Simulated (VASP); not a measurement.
# SnS2 (Berndtite-2T) (P-3m1) in VASP: notebook

One crystal, SnS2 (Berndtite-2T), is run at these levels: HSE06; tasks: single point.

All numbers are computed with VASP 6.6.1; they aren't measurements. Logs are shortened: lines on timing, memory, paths and dates and some standing lists are left out, and cuts for length are marked.

## 1. The crystal as given

The structure is trigonal, space group P-3m1 (No. 164). The conventional cell has a = 3.639 Å, b = 3.639 Å, c = 5.868 Å, α = 90.00°, β = 90.00°, γ = 120.00°. Sn (site symmetry -3m) has 6 S at 2.56 Å as nearest neighbours. S (site symmetry 3m) has 3 Sn at 2.56 Å as nearest neighbours.

## 2. Single point, HSE06

POSCAR

```
SnS2
1.0
    3.6390000000      0.0000000000      0.0000000000
   -1.8195000000      3.1514664444      0.0000000000
    0.0000000000      0.0000000000      5.8680000000
Sn S
1 2
Direct
    0.0000000000      0.0000000000      0.0000000000
    0.6666666667      0.3333333333      0.7500000000
    0.3333333333      0.6666666667      0.2500000000
```

INCAR.step1

```
SYSTEM = SnS2
PREC = Accurate
ENCUT = 400
EDIFF = 1E-5
ISMEAR = 0
SIGMA = 0.01
LREAL = .False.
LASPH = .True.
NELM = 100
ALGO = Normal
ISIF = 2
LWAVE = .True.
NBANDS = 21
NKRED = 1
GGA = PE
```

INCAR.step2

```
SYSTEM = SnS2
PREC = Accurate
ENCUT = 400
EDIFF = 1E-4
ISMEAR = 0
SIGMA = 0.01
LREAL = .False.
LASPH = .True.
NELM = 100
ALGO = Normal
ISIF = 2
LWAVE = .False.
LCHARG = .False.
GGA = PE
LHFCALC = .True.
HFSCREEN = 0.2
PRECFOCK = Fast
NBANDS = 21
NKRED = 1
ISTART = 1
```

KPOINTS

```
Automatic mesh
0
Gamma
  6 6 3
  0 0 0
```

Potentials or basis: VASP PAW PBE potentials, release 64 (Sn_d, S).

Started as:

```sh
$ cat potpaw_PBE.64/Sn_d/POTCAR potpaw_PBE.64/S/POTCAR > POTCAR
$ cp INCAR.step1 INCAR
$ mpirun -np 1 vasp_std > vasp.out
$ cp INCAR.step2 INCAR
$ mpirun -np 1 vasp_std > vasp.out
```

OUTCAR:

```text
SYSTEM = SnS2
   PREC = Accurate
   ENCUT = 400
   EDIFF = 1E-4
   ISMEAR = 0
   LREAL = .False.
   LASPH = .True.
   NELM = 100
   ISIF = 2
   GGA = PE
   LHFCALC = .True.
   HFSCREEN = 0.2
   PRECFOCK = Fast
   NKRED = 1
   ISTART = 1

 Found     17 irreducible k-points:

 Following reciprocal coordinates:
            Coordinates               Weight
  0.000000  0.000000  0.000000      1.000000
  0.166667  0.000000  0.000000      6.000000
  0.333333  0.000000  0.000000      6.000000
  0.500000  0.000000  0.000000      3.000000
  0.166667  0.166667  0.000000      6.000000
  0.333333  0.166667  0.000000     12.000000
   k-points           NKPTS =     17   k-points in BZ     NKDIM =    108   number of bands    NBANDS=     21
   number of dos      NEDOS =    301   number of ions     NIONS =      3
   total plane-waves  NPLWV =  23040
   dimension x,y,z NGX =    24 NGY =   24 NGZ =   40
   dimension x,y,z NGXF=    48 NGYF=   48 NGZF=   80
   ions per type =               1   2
   NGX,Y,Z   is equivalent  to a cutoff of  10.96, 10.96, 11.33 a.u.
   NGXF,Y,Z  is equivalent  to a cutoff of  21.93, 21.93, 22.66 a.u.
 SYSTEM =  SnS2
   PREC   = accura    normal or accurate (medium, high low for compatibility)
   ISTART =      1    job   : 0-new  1-cont  2-samecut
   ICHARG =      0    charge: 1-file 2-atom 10-const
   ISPIN  =      1    spin polarized calculation?
   LNONCOLLINEAR =      F non collinear calculations
   LSORBIT =      F    spin-orbit coupling
   LASPH  =      T    aspherical Exc in radial PAW
   ENCUT  =  400.0 eV  29.40 Ry    5.42 a.u.   5.93  5.93  9.57*2*pi/ulx,y,z
   NELM   =    100;   NELMIN=  2; NELMDL=  0     # of ELM steps
   EDIFF  = 0.1E-03   stopping-criterion for ELM
   LREAL  =      F    real-space projection
   EDIFFG = 0.1E-02   stopping-criterion for IOM
   NSW    =      0    number of steps for IOM
   IBRION =     -1    ionic relax: 0-MD 1-quasi-New 2-CG
   NFREE  =      0    steps in history (QN), initial steepest desc. (CG)
   ISIF   =      2    stress and relaxation
   ISYM   =      3    0-nonsym 1-usesym 2-fastsym
   POTIM  = 0.5000    time-step for ionic-motion
   TEBEG  =    0.0;   TEEND  =   0.0 temperature during run
   PSTRESS=    0.0 pullay stress
   NELECT =      26.0000    total number of electrons
   NUPDOWN=      -1.0000    fix difference up-down
   EMIN   =  10.00;   EMAX   =-10.00  energy-range for DOS
   EFERMI =   0.00;   METHOD = LEGACY
   ISMEAR =     0;   SIGMA  =   0.01  broadening in eV -4-tet -1-fermi 0-gaus
   EFERMI_NEDOS =   21; number of points for ismear=-14 and -15
   IALGO  =     38    algorithm
   IMIX   =      1    mixing-type and parameters
     AMIX     =   0.40;   BMIX     =  1.00
     AMIX_MAG =   1.60;   BMIX_MAG =  1.00
  volume/ion in A,a.u.               =      22.43       151.38
  Fermi-wavevector in a.u.,A,eV,Ry     =   1.192352  2.253218 19.343434  1.421702
  Thomas-Fermi vector in A             =   2.328392
   LORBIT       =      0    0 simple, 1 ext, 2 COOP (PROOUT), +10 PAW based schemes
   GGA     = PE    functional components
   LHFCALC =     T    Hartree Fock is set to
   PRECFOCK=fast      Normal, Fast or Accurate (Low or Medium for compatibility)
   ENCUT4O =  -1.0   cutoff for four orbital integrals eV
   NKREDX  =     1    reduce k-point grid by
   NKREDY  =     1    reduce k-point grid by
   NKREDZ  =     1    reduce k-point grid by
   AEXX    =    0.2500 exact exchange contribution
   HFSCREEN=    0.2000 screening length (either q_TF or 0.3 A-1)
   HFSCREENC=   0.2000 screening length for correlation (either q_TF or 0.3 A-1)
   ENCUTFOCK=  -1.0 apply spherical cutoff to Coloumb kernel
   IVDW    =     0    specifies the selected vdW correction
   LEPSILON=     F    determine dielectric tensor
   LRPA    =     F    only Hartree local field effects (RPA)
 non-spin polarized calculation
 Gauss-broadening in eV      SIGMA  =   0.01
  energy-cutoff  :      400.00
  volume of cell :       67.30
 maximum number of plane-waves:      1242
  NGX = 14; NGY = 14; NGZ = 24

 number of electron      25.9999997 magnetization

 Free energy of the ion-electron system (eV)
  ---------------------------------------------------
  ext. energy  EPLUGINS =         0.00000000
  ---------------------------------------------------
  free energy    TOTEN  =       -16.22295652 eV

  energy without entropy =      -16.22295652  energy(sigma->0) =      -16.22295652

 E-fermi :   4.2910     XC(G=0):  -8.0051

 val. band max:        4.1341202127   @ k =   0.0000   0.0000   0.0000
 cond. band min:       6.4882298165   @ k =   0.5000   0.0000   0.3333
 fundamental gap:      2.3541096038
 Fermi energy:         4.2909661946

 k-point     1 :       0.0000    0.0000    0.0000
  band No.  band energies     occupation
      1     -18.7281      2.00000
      2     -18.7281      2.00000
      3     -18.6618      2.00000
      4     -18.6358      2.00000
      5     -18.6358      2.00000
      6     -11.0677      2.00000
[... 13 lines left out ...]
     20      14.9203      0.00000
     21      16.1636      0.00000

 k-point     2 :       0.1667    0.0000    0.0000
  band No.  band energies     occupation
      1     -18.7496      2.00000
      2     -18.7153      2.00000
      3     -18.6520      2.00000
      4     -18.6415      2.00000
      5     -18.6314      2.00000
      6     -10.7295      2.00000
[... 13 lines left out ...]
     20      15.2101      0.00000
     21      15.5468      0.00000

 k-point     3 :       0.3333    0.0000    0.0000
  band No.  band energies     occupation
      1     -18.7967      2.00000
      2     -18.7005      2.00000
      3     -18.6651      2.00000
      4     -18.6160      2.00000
      5     -18.6114      2.00000
      6      -9.8085      2.00000
[... 13 lines left out ...]
     20      15.8851      0.00000
     21      16.7167      0.00000

 k-point     4 :       0.5000    0.0000    0.0000
  band No.  band energies     occupation
      1     -18.8209      2.00000
      2     -18.6980      2.00000
      3     -18.6730      2.00000
      4     -18.6012      2.00000
      5     -18.5962      2.00000
      6      -8.9769      2.00000
[... 13 lines left out ...]
     20      16.5433      0.00000
     21      19.0391      0.00000

 k-point     5 :       0.1667    0.1667    0.0000
  band No.  band energies     occupation
      1     -18.7742      2.00000
      2     -18.7128      2.00000
      3     -18.6518      2.00000
      4     -18.6390      2.00000
      5     -18.6122      2.00000
      6     -10.0918      2.00000
[... 13 lines left out ...]
     20      16.2551      0.00000
     21      16.4282      0.00000

 k-point     6 :       0.3333    0.1667    0.0000
  band No.  band energies     occupation
      1     -18.7974      2.00000
      2     -18.7174      2.00000
      3     -18.6586      2.00000
      4     -18.6174      2.00000
      5     -18.5996      2.00000
      6      -9.0761      2.00000
[... 13 lines left out ...]
     20      16.0209      0.00000
     21      17.8725      0.00000

 [... further k-points ...]

------------------------ aborting loop because EDIFF is reached ----------------------------------------

  FORCE on cell =-STRESS in cart. coord.  units (eV):
  Direction    XX          YY          ZZ          XY          YZ          ZX
  --------------------------------------------------------------------------------------
  -------------------------------------------------------------------------------------
  Total        0.3669432      0.3669432      0.1750185      0.0000000      0.0000000      0.0000000
  in kB        8.7362410      8.7362410      4.1668686      0.0000000      0.0000000      0.0000000
  external PRESSURE =       7.2131169 kB  Pullay stress =       0.0000000 kB

 VOLUME and BASIS-vectors are now :
 -----------------------------------------------------------------------------
  energy-cutoff  :      400.00
  volume of cell :       67.30
      direct lattice vectors                 reciprocal lattice vectors
     3.639000000  0.000000000  0.000000000     0.274800769  0.158656298  0.000000000
    -1.819500000  3.151466444  0.000000000     0.000000000  0.317312596  0.000000000
     0.000000000  0.000000000  5.868000000     0.000000000  0.000000000  0.170415815

 POSITION                                       TOTAL-FORCE (eV/Angst)
 -----------------------------------------------------------------------------------
      0.00000      0.00000      0.00000        -0.000000      0.000000      0.000000
      1.81950      1.05049      4.40100         0.000000     -0.000000      0.264640
     -0.00000      2.10098      1.46700        -0.000000      0.000000     -0.264640
 -----------------------------------------------------------------------------------
    total drift:                               -0.000002      0.000001      0.000004

  FREE ENERGIE OF THE ION-ELECTRON SYSTEM (eV)
  ---------------------------------------------------
  free  energy   TOTEN  =       -16.2229565168 eV

  energy  without entropy=      -16.2229565168  energy(sigma->0) =      -16.22295652
```

OSZICAR.step1:

```text
N       E                     dE             d eps       ncg     rms          rms(c)
DAV:   1     0.186359721073E+03    0.18636E+03   -0.10554E+04   755   0.127E+03
DAV:   2     0.689257699931E+01   -0.17947E+03   -0.17120E+03   806   0.349E+02
DAV:   3    -0.129561822892E+02   -0.19849E+02   -0.19643E+02   852   0.103E+02
DAV:   4    -0.136187404258E+02   -0.66256E+00   -0.66172E+00   850   0.206E+01
DAV:   5    -0.136400775620E+02   -0.21337E-01   -0.21335E-01  1015   0.362E+00    0.891E+00
DAV:   6    -0.131569982237E+02    0.48308E+00   -0.91757E-01  1097   0.101E+01    0.637E+00
DAV:   7    -0.131306890347E+02    0.26309E-01   -0.29439E-01   884   0.328E+00    0.210E+00
DAV:   8    -0.131297996266E+02    0.88941E-03   -0.28454E-02   955   0.161E+00    0.633E-01
DAV:   9    -0.131301727307E+02   -0.37310E-03   -0.28270E-03   852   0.387E-01    0.171E-01
DAV:  10    -0.131301632981E+02    0.94326E-05   -0.35799E-04   910   0.125E-01    0.727E-02
DAV:  11    -0.131302151578E+02   -0.51860E-04   -0.73639E-05   824   0.506E-02    0.223E-02
DAV:  12    -0.131302150948E+02    0.63045E-07   -0.28556E-06   567   0.117E-02
   1 F= -.13130215E+02 E0= -.13130215E+02  d E =-.312197E-46
```

Wall time 4.6 min (1 thread of Intel Xeon 6975P-C (Granite Rapids), shared host); peak memory 0.27 GiB.

The run converged, but some of its settings lie outside the range that counts as converged, so its numbers aren't taken as properties of the crystal.

What came out:

```yaml
Free_energy: -16.2230 eV
Pressure: 0.7 GPa
Largest_force: 0.265 eV/Å
Band_gap_on_the_k_mesh: 2.35 eV, indirect (least direct gap 2.86 eV)
```

Caveat: the PAW data sets were made with another functional, which shifts forces and pressure a little; spin-orbit coupling is left out, which moves the levels of the heavy elements; an odd mesh through Γ misses points on the zone boundary, where band edges often lie; this functional lacks dispersion, which binds the layers, so the pressure and a relaxed spacing across them are unreliable.

## 3. Single point, HSE06

POSCAR is that of step 2.

INCAR.step1: that of step 2 with these lines changed.

```diff
@@ -2,3 +2,3 @@
 PREC = Accurate
-ENCUT = 400
+ENCUT = 520
 EDIFF = 1E-5
```

INCAR.step2: that of step 2 with these lines changed.

```diff
@@ -2,4 +2,4 @@
 PREC = Accurate
-ENCUT = 400
-EDIFF = 1E-4
+ENCUT = 520
+EDIFF = 1E-6
 ISMEAR = 0
```

KPOINTS is that of step 2.

Potentials or basis: VASP PAW PBE potentials, release 64 (Sn_d, S).

Started as:

```sh
$ cat potpaw_PBE.64/Sn_d/POTCAR potpaw_PBE.64/S/POTCAR > POTCAR
$ cp INCAR.step1 INCAR
$ mpirun -np 1 vasp_std > vasp.out
$ cp INCAR.step2 INCAR
$ mpirun -np 1 vasp_std > vasp.out
```

OUTCAR:

```text
SYSTEM = SnS2
   PREC = Accurate
   ENCUT = 520
   EDIFF = 1E-6
   ISMEAR = 0
   LREAL = .False.
   LASPH = .True.
   NELM = 100
   ISIF = 2
   GGA = PE
   LHFCALC = .True.
   HFSCREEN = 0.2
   PRECFOCK = Fast
   NKRED = 1
   ISTART = 1

 Found     17 irreducible k-points:

 Following reciprocal coordinates:
            Coordinates               Weight
  0.000000  0.000000  0.000000      1.000000
  0.166667  0.000000  0.000000      6.000000
  0.333333  0.000000  0.000000      6.000000
  0.500000  0.000000  0.000000      3.000000
  0.166667  0.166667  0.000000      6.000000
  0.333333  0.166667  0.000000     12.000000
   k-points           NKPTS =     17   k-points in BZ     NKDIM =    108   number of bands    NBANDS=     21
   number of dos      NEDOS =    301   number of ions     NIONS =      3
   total plane-waves  NPLWV =  37632
   dimension x,y,z NGX =    28 NGY =   28 NGZ =   48
   dimension x,y,z NGXF=    56 NGYF=   56 NGZF=   96
   ions per type =               1   2
   NGX,Y,Z   is equivalent  to a cutoff of  12.79, 12.79, 13.60 a.u.
   NGXF,Y,Z  is equivalent  to a cutoff of  25.58, 25.58, 27.20 a.u.
 SYSTEM =  SnS2
[... 63 lines left out ...]
  free energy    TOTEN  =       -16.22341051 eV

  energy without entropy =      -16.22341051  energy(sigma->0) =      -16.22341051

 E-fermi :   4.2017     XC(G=0):  -8.0046

 val. band max:        4.1329585497   @ k =   0.0000   0.0000   0.0000
 cond. band min:       6.4864398759   @ k =   0.5000   0.0000   0.3333
 fundamental gap:      2.3534813263
 Fermi energy:         4.2016541757

 k-point     1 :       0.0000    0.0000    0.0000
  band No.  band energies     occupation
      1     -18.7329      2.00000
      2     -18.7329      2.00000
      3     -18.6671      2.00000
      4     -18.6410      2.00000
      5     -18.6410      2.00000
      6     -11.0684      2.00000
[... 133 lines left out ...]
     20      16.0221      0.00000
     21      17.8727      0.00000

 [... further k-points ...]

------------------------ aborting loop because EDIFF is reached ----------------------------------------

  FORCE on cell =-STRESS in cart. coord.  units (eV):
  Direction    XX          YY          ZZ          XY          YZ          ZX
  --------------------------------------------------------------------------------------
  -------------------------------------------------------------------------------------
  Total        0.4204963      0.4204963      0.2348479      0.0000000      0.0000000      0.0000000
  in kB       10.0112404     10.0112404      5.5912958      0.0000000      0.0000000      0.0000000
  external PRESSURE =       8.5379255 kB  Pullay stress =       0.0000000 kB

 VOLUME and BASIS-vectors are now :
 -----------------------------------------------------------------------------
  energy-cutoff  :      520.00
  volume of cell :       67.30
      direct lattice vectors                 reciprocal lattice vectors
     3.639000000  0.000000000  0.000000000     0.274800769  0.158656298  0.000000000
    -1.819500000  3.151466444  0.000000000     0.000000000  0.317312596  0.000000000
     0.000000000  0.000000000  5.868000000     0.000000000  0.000000000  0.170415815

 POSITION                                       TOTAL-FORCE (eV/Angst)
 -----------------------------------------------------------------------------------
      0.00000      0.00000      0.00000        -0.000000      0.000000      0.000000
      1.81950      1.05049      4.40100        -0.000000     -0.000000      0.265253
     -0.00000      2.10098      1.46700         0.000000      0.000000     -0.265253
 -----------------------------------------------------------------------------------
    total drift:                                0.000001      0.000001      0.000001

  FREE ENERGIE OF THE ION-ELECTRON SYSTEM (eV)
  ---------------------------------------------------
  free  energy   TOTEN  =       -16.2234105131 eV

  energy  without entropy=      -16.2234105131  energy(sigma->0) =      -16.22341051
```

OSZICAR.step1:

```text
N       E                     dE             d eps       ncg     rms          rms(c)
DAV:   1     0.216206601853E+03    0.21621E+03   -0.12291E+04   752   0.145E+03
DAV:   2     0.101961797177E+02   -0.20601E+03   -0.19776E+03   787   0.401E+02
DAV:   3    -0.127824589855E+02   -0.22979E+02   -0.22713E+02   865   0.112E+02
DAV:   4    -0.136132935457E+02   -0.83083E+00   -0.82957E+00   865   0.233E+01
DAV:   5    -0.136402450541E+02   -0.26952E-01   -0.26949E-01  1024   0.410E+00    0.890E+00
DAV:   6    -0.131570708506E+02    0.48317E+00   -0.91649E-01  1074   0.102E+01    0.637E+00
DAV:   7    -0.131305983957E+02    0.26472E-01   -0.29405E-01   894   0.330E+00    0.210E+00
DAV:   8    -0.131296976941E+02    0.90070E-03   -0.28568E-02   976   0.162E+00    0.639E-01
DAV:   9    -0.131300786367E+02   -0.38094E-03   -0.28306E-03   822   0.394E-01    0.171E-01
DAV:  10    -0.131300674161E+02    0.11221E-04   -0.35483E-04   931   0.126E-01    0.737E-02
DAV:  11    -0.131301195128E+02   -0.52097E-04   -0.74236E-05   799   0.510E-02    0.223E-02
DAV:  12    -0.131301194489E+02    0.63834E-07   -0.28941E-06   597   0.118E-02
   1 F= -.13130119E+02 E0= -.13130119E+02  d E =-.300530E-44
```

Wall time 11 min (1 thread of Intel Xeon 6975P-C (Granite Rapids), shared host); peak memory 0.31 GiB.

These settings aren't checked as converged: the numbers below hold their error.

Results:

* Free energy: -16.2234 eV
* Pressure: 0.9 GPa
* Largest force: 0.265 eV/Å
* Band gap on the k mesh: 2.35 eV, indirect (least direct gap 2.86 eV)

Caveat: the PAW data sets were made with another functional, which shifts forces and pressure a little; spin-orbit coupling is left out, which moves the levels of the heavy elements; an odd mesh through Γ misses points on the zone boundary, where band edges often lie; this functional lacks dispersion, which binds the layers, so the pressure and a relaxed spacing across them are unreliable.
